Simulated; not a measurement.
Input and command of a calculation (plane waves; scalar-relativistic PAW potentials unless the input names others):

```yaml
crystal:
  lattice:
    - [3.8998020956, 3.8998020956, 0.0]
    - [-3.8998020956, 3.8998020956, 0.0]
    - [0.0, 0.0, 7.9789881158]
  atoms:
    - { symbol: MGx, position: [0.5, 0.0, 0.25] }
    - { symbol: Ba, position: [0.0, 0.5, 0.75] }
    - { symbol: Mg, position: [0.5, 0.0, 0.75] }
    - { symbol: Ba, position: [0.0, 0.5, 0.25] }
    - { symbol: Sn, position: [0.5, 0.5, 0.5] }
    - { symbol: Sn, position: [0.0, 0.0, 0.0] }
basis:
  ecutwfc: 420
kpoints:
  mp_grid: { grid: [8, 8, 6] }
hamiltonian:
  xc: pbe
scf:
  occupations: { method: gaussian, width: 0.1 }
  max_iter: 80
output:
  forces: true
  eigenvalues: true
  stress: true
```

```bash
dft run input.yaml --threads 1 --pin off --max-ram 2560MiB --backend cpu --events-out ev --progress --plain --runs-dir out
```

**Question.** What will the program do with this input?

**Answer.** The program refuses it, because of an unknown element (crystal.atoms[0].symbol: "Mg" → "MGx"). With the sound run's settings it is accepted.

Abridged log:
```
Error: YAML parse error: error: line 7 column 17: `MGx` is not an element symbol (H … Og, case-exact)
 --> <input>:7:17
  |
5 |     - [0.0, 0.0, 7.9789881158]
6 |   atoms:
7 |     - { symbol: MGx, position: [0.5, 0.0, 0.25] }
  |                 ^ `MGx` is not an element symbol (H … Og, case-exact)
8 |     - { symbol: Ba, position: [0.0, 0.5, 0.75] }
9 |     - { symbol: Mg, position: [0.5, 0.0, 0.75] }
  |
```